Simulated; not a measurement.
LaN (started from an entry of an open crystallographic database) was put through the program (plane waves). The starting cell comes from a relaxation with PBE.

The cell given to it:
```
La N
1.0
     0.00000    2.65462    2.65462
     2.65462    0.00000    2.65462
     2.65462    2.65462    0.00000
La N
1 1
Direct
  0.00000 0.00000 0.00000
  0.50000 0.50000 0.50000
```

Output, abridged:
```
Pseudopotential: La, paw, valence charge 11, recommended cutoff 500 eV
Pseudopotential: N, paw, valence charge 5, recommended cutoff 500 eV
Crystal: 2 atoms, lattice volume = 37.414 Å³
Basis set: ecut = 500 eV, 941 PW (Γ)
Bands: 12, of which v1, the nominal top of the filled ones, is band 8 counted from 1 (7 counted from 0)
Symmetry: 48 space group operations
Space group: Fm-3m (ITA 225)
k-points: 29 of 512
preconditioner: auto → none  [insulator: Δε(μ)=0.356 eV  σ=0.020 eV  ℏωp=22.7 eV]
SCF 1 converged in 7 iterations: F = -6652.526533 eV  dr2 = 1.41e-8
relax step 1: F+E_penalty+E_count = -6652.52653350 eV  P = -0.279 GPa  Ω = 37.414 Å³
SCF 2 converged in 7 iterations: F = -6652.526176 eV  dr2 = 1.69e-8
relax step 2: F+E_penalty+E_count = -6652.52617554 eV  P = +0.769 GPa  Ω = 37.120 Å³  (rejected)
SCF 3 converged in 9 iterations: F = -6652.526626 eV  dr2 = 7.38e-12
relax step 3: F+E_penalty+E_count = -6652.52662594 eV  P = -0.002 GPa  Ω = 37.335 Å³
SCF 4 converged in 4 iterations: F = -6652.526607 eV  dr2 = 8.00e-13
relax step 4: F+E_penalty+E_count = -6652.52660671 eV  P = -0.003 GPa  Ω = 37.335 Å³  (SCF on a basis re-selected at this cell)
SCF converged after 4 iterations
Free energy (F): -6652.526607 eV
Internal energy: -6652.526589 eV  (E = F + TS)
E sigma→0 (E₀):  -6652.526598 eV
Entropy (-TS):   -0.000017 eV (-0.009 meV/atom)
Fermi energy:    11.707901 eV
--- Per-component energies (eV) ---
  E_band       = -4.425245
  E_kinetic    = 321.280698
  E_local      = -416.702244
  E_nonlocal   = 139.570052
  E_hartree    = 133.240444
  E_xc         = -192.636639
  E_vxc        = -246.014212
  E_paw        = -5566.254346
  E_vpaw       = -82.108723
  E_vtau       = 13.068283
  E_ewald      = -1071.063520
  E_core_change = 0.038948
  E_smearing   = -0.000017
--- Stress (GPa, compression-positive) ---
       -0.002520       0.000000       0.000000
        0.000000      -0.002520       0.000000
        0.000000       0.000000      -0.002520
  P = ⅓ Tr σ = -0.0025 GPa (-0.025 kbar)
--- Relaxed structure (3 steps of the walk, 2 accepted, 1 SCFs on fresh bases) ---
  F+E_penalty+E_count = -6652.52660671 eV
  cell:  # Å, volume = 37.3354 Å³
    - [0.000000, 2.652754, 2.652754]
    - [2.652754, 0.000000, 2.652754]
    - [2.652754, 2.652754, 0.000000]
  atoms:
    - { symbol: La, position: [0.000000, 0.000000, 0.000000] }
    - { symbol: N, position: [0.500000, 0.500000, 0.500000] }
```

Q: Which of these blocks stood in the input: relax, gw, phonons, dielectric, magnetization (spin_orbit)?

A: relax. The relax steps with a changing cell volume need the relax block with cell.

Q: Which k mesh was typed?

A: 8×8×8, Γ-centred.

Q: How were the bands filled?

A: With smearing of width σ = 0.02 eV (Fermi-Dirac in this run).

Q: Which functional?

A: r2SCAN. The term E_vtau belongs to a meta-GGA, which reads the kinetic-energy density. The lines shown narrow the functional down without fixing it; this is the one that was run.

Run as `dft run input.yaml --threads 2 --pin off --max-ram 2211MiB --backend cpu --events-out ev --progress --plain --runs-dir out`. Wall time 9.4 s on 2 threads of Arm Neoverse N1, on a shared host, load about 0.9 per core; peak host memory 0.43 GiB.

Calculated for a static, non-magnetic cell.
